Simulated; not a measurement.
# Ba2YOsO6 (Fm-3m): which magnetic order lies lowest

One table from this session's results is given with a row withheld; the runs are named, their logs left out.

Method: DFT r²SCAN, scalar-relativistic, plane waves, PAW.

## The structure to begin with

Symmetry: Fm-3m, No. 225, cubic system. Conventional cell: a = 8.377 Å, b = 8.377 Å, c = 8.377 Å, α = 90.00°, β = 90.00°, γ = 90.00°. Ba (site symmetry -43m) has 12 O at 2.96 Å as nearest neighbours. Y (site symmetry m-3m) is surrounded by 6 O at 2.22 Å. Os (site symmetry m-3m) is surrounded by 6 O at 1.97 Å. O (site symmetry 4mm) has 1 Os at 1.97 Å and 1 Y at 2.22 Å as nearest neighbours.

Coordinates:

```cif
data_structure
_symmetry_space_group_name_H-M 'P 1'
_symmetry_Int_Tables_number 1
_cell_length_a 5.9233
_cell_length_b 5.9233
_cell_length_c 5.9233
_cell_angle_alpha 60.000
_cell_angle_beta 60.000
_cell_angle_gamma 60.000
_cell_volume 146.95
loop_
_atom_site_label
_atom_site_type_symbol
_atom_site_fract_x
_atom_site_fract_y
_atom_site_fract_z
_atom_site_occupancy
Ba1 Ba 0.75000 0.75000 0.75000 1
Ba2 Ba 0.25000 0.25000 0.25000 1
Y1 Y 0.50000 0.50000 0.50000 1
Os1 Os 0.00000 0.00000 0.00000 1
O1 O 0.76522 0.76522 0.23478 1
O2 O 0.23478 0.76522 0.23478 1
O3 O 0.76522 0.23478 0.23478 1
O4 O 0.23478 0.23478 0.76522 1
O5 O 0.76522 0.23478 0.76522 1
O6 O 0.23478 0.76522 0.76522 1
```

This cell comes from an earlier session at r²SCAN: 14.695 Å³/atom at -0.03 GPa, on a 6×6×6 mesh.

The first run:

The input, input.yaml:

```yaml
crystal:
  lattice:
    - [0.0, 4.1884177767, -4.1884177767]
    - [0.0, 4.1884177767, 4.1884177767]
    - [8.3768355534, 0.0, 0.0]
  atoms:
    - { symbol: Ba, position: [0.0, 1.5, 0.75] }
    - { symbol: Ba, position: [0.0, 0.5, 0.25] }
    - { symbol: "Y", position: [0.0, 1.0, 0.5] }
    - { symbol: Os, position: [0.0, 0.0, 0.0], spin: 3.0 }
    - { symbol: O, position: [-0.2652203399, 1.2652203399, 0.5] }
    - { symbol: O, position: [-0.2652203399, 0.7347796601, 0.5] }
    - { symbol: O, position: [0.0, 1.0, 0.2347796601] }
    - { symbol: O, position: [0.2652203399, 0.7347796601, 0.5] }
    - { symbol: O, position: [0.2652203399, 1.2652203399, 0.5] }
    - { symbol: O, position: [0.0, 1.0, 0.7652203399] }
    - { symbol: Ba, position: [0.5, 2.0, 1.25] }
    - { symbol: Ba, position: [0.5, 1.0, 0.75] }
    - { symbol: "Y", position: [0.5, 1.5, 1.0] }
    - { symbol: Os, position: [0.5, 0.5, 0.5], spin: 3.0 }
    - { symbol: O, position: [0.2347796601, 1.7652203399, 1.0] }
    - { symbol: O, position: [0.2347796601, 1.2347796601, 1.0] }
    - { symbol: O, position: [0.5, 1.5, 0.7347796601] }
    - { symbol: O, position: [0.7652203399, 1.2347796601, 1.0] }
    - { symbol: O, position: [0.7652203399, 1.7652203399, 1.0] }
    - { symbol: O, position: [0.5, 1.5, 1.2652203399] }
basis:
  ecutwfc: 500
  ecutrho_ratio: 4
kpoints:
  mp_grid: { grid: [4, 4, 4] }
hamiltonian:
  xc: r2scan
scf:
  occupations: { method: gaussian, width: 0.05 }
  lower_state_search: "off"
output:
  forces: true
  stress: true
  eigenvalues: true
  populations: true
magnetization:
  spin_polarized: true
```

Started as:

```console
> dft run input.yaml --threads 8 --pin off --max-ram 22528MiB --backend cpu --events-out ev --progress --plain --runs-dir out
```

Steps of the session up to this table: Ferromagnetic, larger cell; Antiferromagnetic, propagation vector (1, 0, 0); Antiferromagnetic, propagation vector (1/2, 1/2, -1/2); No spin polarisation.

One of the session's tables, all rows but one given; the rest of the session is left out.

| order | above the lowest (meV/atom) | largest moment (μB) | pressure (GPa) | gap on the mesh (eV) |
| --- | --- | --- | --- | --- |
| ferromagnetic | ? | ? | ? | ? |
| antiferromagnetic, propagation vector (1, 0, 0) | 0.0 | 1.34 | -0.3 | 0.73 |
| antiferromagnetic, propagation vector (1/2, 1/2, -1/2) | 1.4 | 1.35 | -0.3 | 1.19 |
| no spin polarisation | 82.7 | 0.00 | -1.6 | 0.00 |

Q: Estimate the row for ferromagnetic from the others.

The run gave: above the lowest (meV/atom): 6.9; largest moment (μB): 1.38; pressure (GPa): 0.0; gap on the mesh (eV): 0.65. In the column «above the lowest (meV/atom)» it lies between antiferromagnetic, propagation vector (1/2, 1/2, -1/2) (1.4) and no spin polarisation (82.7).

The first row is the run of the earlier session that started with parallel moments (-3060.9885 eV/atom).

Caveats from the session: Only these orders were tried, at zero temperature; the one found in experiment may not be among them. Warnings in the runs' records: stability check not made, stress scf threshold loose.

Wall time of the runs, where recorded: r2SCAN relaxation (10 atoms), 12 s; r2SCAN single point (5 runs, 10 to 20 atoms), 1.7 to 20 s each; r2SCAN cell relaxation (20 atoms), 41 s. They ran on 8 threads of Intel Xeon 6975P-C (Granite Rapids). The times give a sense of scale, and aren't a controlled comparison. The hosts were shared with other jobs. The program was a development build.
